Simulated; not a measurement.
TiS2:

```
Ti S
1.0
     3.41200    0.00000    0.00000
    -1.70600    2.95488    0.00000
     0.00000    0.00000    5.69500
Ti S
1 2
Direct
  0.00000 0.00000 0.00000
  0.66667 0.33333 0.75000
  0.33333 0.66667 0.25000
```

```yaml
Program: an electronic-structure code
Task: relaxation of cell and atoms
Functional: PBEsol
Potentials_or_basis: built-in PAW
Cutoff: "420 eV (not typed: the program's choice for these potentials)"
k_mesh: 9 × 9 × 5
Occupations: fermi-dirac, width 0.05 eV
Spin: no spin polarisation
```

At the start: volume 19.14 Å³/atom.

Task: How do energy, volume and symmetry change on relaxing?

Result: It ends after 5 steps and the volume is 18.26 Å³/atom (-4.6 %); space group P-3m1 (No. 164, to 0.05 Å).

Step by step:
```
step  energy change (eV)  largest force (eV/Å)  volume (Å³)
   1              0.0000                0.2727        57.42
   2             -0.0258                0.1425        54.25
   3             -0.0286                0.0268        54.93
   4             -0.0287                0.0006        54.79
   5             -0.0285                0.0006        54.79
```

Final structure:
```
Ti S
1.0
     3.34553    0.00000    0.00000
    -1.67277    2.89732    0.00000
     0.00000    0.00000    5.65265
Ti S
1 2
Direct
  0.00000 0.00000 0.00000
  0.66667 0.33333 0.74728
  0.33333 0.66667 0.25272
```

Caveat: the plane-wave basis is chosen anew once the cell has moved, so the energies of steps on either side of that aren't comparable; the PAW data sets come from PBE, with cores solved anew for the run's functional, which leaves a small shift of forces and pressure.

The PBEsol cell relaxation behind this (3 atoms in its input) took 6.1 s of wall time on 2 threads of Intel Xeon Platinum 8259CL (Skylake/Cascade Lake), with a peak memory of 0.44 GiB. Command: `dft run input.yaml --threads 2 --pin off --max-ram 5632MiB --backend cpu --events-out ev --progress --plain --runs-dir out`. The host was shared, and the program was a development build.
